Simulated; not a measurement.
# A plane-wave run on CaCO3

input.yaml

```yaml
crystal:
  lattice:
    - [2.52683712, 1.4588696, 5.85319546]
    - [-2.52683712, 1.4588696, 5.85319546]
    - [0.0, -2.91773921, 5.85319546]
  atoms:
    - { symbol: Ca, position: [0.0, 0.0, 0.0] }
    - { symbol: Ca, position: [0.5, 0.5, 0.5] }
    - { symbol: C, position: [0.25, 0.25, 0.25] }
    - { symbol: C, position: [0.75, 0.75, 0.75] }
    - { symbol: O, position: [0.5029, 0.9971, 0.25] }
    - { symbol: O, position: [0.25, 0.5029, 0.9971] }
    - { symbol: O, position: [0.9971, 0.25, 0.5029] }
    - { symbol: O, position: [0.4971, 0.0029, 0.75] }
    - { symbol: O, position: [0.75, 0.4971, 0.0029] }
    - { symbol: O, position: [0.0029, 0.75, 0.4971] }
  symmetry: { tolerance: 0.0003 }
kpoints:
  mp_grid: { grid: [6, 6, 6], shift: [0, 0, 0] }
  band_path:
    path:
      - [0.0, 0.0, 0.0]
      - [0.5, 0.5, 0.5]
      - [0.79191851, 0.20808149, 0.5]
      - [0.5, -0.20808149, 0.20808149]
      - [0.5, 0.0, 0.0]
      - [0.0, 0.0, 0.0]
      - [0.35404074, -0.35404074, 0.0]
      - [0.64595926, 0.0, 0.35404074]
      - [0.5, 0.0, 0.5]
      - [0.0, 0.0, 0.0]
    npoints: 6
magnetization:
  spin_polarized: false
scf:
  occupations: { method: fermi_dirac }
  lower_state_search: "off"
  max_iter: 200
hamiltonian:
  pseudopotentials: { kind: paw }
  xc: pbesol
basis:
  ecutwfc: 420
  fft_grid_basis: typed
output:
  forces: true
  stress: true
  eigenvalues: true
  bader: true
  populations: true
  elf: true
  write_potential: true
  volumetric_format: npy
  dos:
    e_range: [-12, 8]
    de: 0.05
    projected: { site_lists: { C: [C], Ca: [Ca], O: [O] } }
checkpoint:
  read: saved_state
```

The saved state is an earlier solution for the same cell, perhaps on another mesh. 

Parts of the output:

```
Warning: crystal.lattice misses the space group found at crystal.symmetry.tolerance 3.0e-4 in a digit that the deck types, which is why this is a warning: making the lattice exact moves one of its numbers by a whole unit of that number's last typed decimal, or more. The operation that it misses by the most changes a squared length by the fraction 5.79e-7.
Pseudopotentials: kind: paw
Pseudopotential: Ca, paw, valence charge 10, recommended cutoff 420 eV (normal), Ca.paw
Pseudopotential: C, paw, valence charge 4, recommended cutoff 420 eV (normal), C.paw
Pseudopotential: O, paw, valence charge 6, recommended cutoff 420 eV (normal), O.paw
Functional definition: PBEsol
  exchange = pbesol_x
  correlation = pbesol_c
Crystal: 10 atoms, lattice volume = 129.461 Å³
Basis set: ecut = 420 eV, 2557 PW (Γ), exchange–correlation on 90×90×90 points (8 copies of the dense FFT grid, shifted against one another)
Bands: 42, of which v1, the nominal top of the filled ones, is band 32 counted from 1 (31 counted from 0)
Symmetry: 12 space group operations
Space group: R-3c (ITA 167), of the structure as read, at distance tolerance 1.5e-3 Å
k-points: 32 of 216
Initial density: read from a saved state, or passed on in memory by an earlier SCF of this step, an earlier step, the calling program or the single point that the run made first
Functional: x = pbesol(κ = 0.804, μ = 0.1235), c = pbesol(β = 0.046)
SCF iter   1: F=—  Δρ=8.06e-4  dr2=1.89e-4
SCF iter   2: F=—  Δρ=3.97e-4  dr2=3.34e-5
SCF iter   3: F=—  Δρ=1.51e-4  dr2=8.89e-6
SCF iter   4: F=—  Δρ=2.29e-5  dr2=4.97e-7
SCF iter   5: F=-7453.8458 eV  Δρ=6.52e-6  dr2=3.29e-8
Free energy (F): -7453.8458 eV
Harris-Foulkes:  -7453.8458 eV  (|F-HF|=1.48e-7)
Internal energy: -7453.8458 eV  (E = F + TS)
E sigma→0 (E₀):  -7453.8458 eV
Fermi energy:    6.8084 eV
--- Stress (GPa, compression-positive) ---
        0.6411       0.0000       0.0000
        0.0000       0.6411       0.0000
        0.0000       0.0000      -4.6473
  P = ⅓ Tr σ = -1.1217 GPa (-11.217 kbar)
--- Löwdin populations: 10 sites ---
  site symbol       q [e]
     0     Ca      8.2880
     1     Ca      8.2880
     2      C      3.3087
     3      C      3.3087
     4      O      6.6712
     5      O      6.6712
     6      O      6.6712
     7      O      6.6712
     8      O      6.6712
     9      O      6.6712
  spilling = 0.0122 (of n_electrons = 64.0000)
--- Bader charges: 10 sites ---
  site symbol  charge [e]  shift [e]
     0     Ca      1.6420     0.0004
     1     Ca      1.6420     0.0004
     2      C      2.2667     0.0122
     3      C      2.2667     0.0122
     4      O     -1.3029     0.0042
     5      O     -1.3029     0.0042
     6      O     -1.3029     0.0042
     7      O     -1.3029     0.0042
     8      O     -1.3029     0.0042
     9      O     -1.3029     0.0042
```

Absolute energies hang on the potentials; compare differences alone.

Origin: a database entry at a rescaled volume.

Run time: the run behind this (10 atoms in its input) took 1.7 min on one thread (processor not recorded). The program was a development build.
